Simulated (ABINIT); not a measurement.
Input of an ABINIT 10.8.3 (patched build) run:

File run.abi:

```
# Pseudopotentials
pp_dirpath "./"
pseudos "Hg.GGA_PBE-JTH.xml, S.GGA_PBE-JTH.xml"

# Structure
acell 3*1.0
rprim
     7.8329147866     0.0000000000     0.0000000000
    -3.9164573933     6.7835031909     0.0000000000
     0.0000000000     0.0000000000    17.9448392794
ntypat 2
znucl 80 16
natom 6
typat 1 1 1 2 2 2
xred
     0.2802000000     0.2802000000     0.0000000000
     0.0000000000     0.7198000000     0.3333333333
     0.7198000000     0.0000000000     0.6666666667
     0.5111000000     0.5111000000     0.5000000000
     0.0000000000     0.4889000000     0.8333333333
     0.4889000000     0.0000000000     0.1666666667

# Plane-wave basis
ecut 20.0
pawecutdg 40.0
pawxcdev 0

# k points
kptopt 1
ngkpt 8 8 3
nshiftk 1
shiftk 0.0 0.0 0.0

# Exchange and correlation
ixc 11

# Bands and occupations
nband 33
occopt 3
tsmear 0.05 eV

# SCF cycle
nstep 100
tolvrs 1.0e-9

# Output
iomode 3
prtwf 0
prtden 0
prteig 0
prtebands 0
enunit 1
```

Potentials or basis: JTH PAW PBE v2.0.

Run with:

```sh
$ abinit run.abi > log 2>&1
```

(1) What does it give for the band gap on the k mesh?

(2) Estimate the pressure.

Results:

(1) 1.41 eV, indirect (least direct gap 1.44 eV).

(2) 4.5 GPa.

Caveat: spin-orbit coupling is left out, which moves the levels of the heavy elements; an odd mesh through Γ misses points on the zone boundary, where band edges often lie.

The PBE single point behind this (6 atoms in its input) needed 4.4 min (wall time) on one thread of Arm Neoverse V1. The host was shared with other jobs.
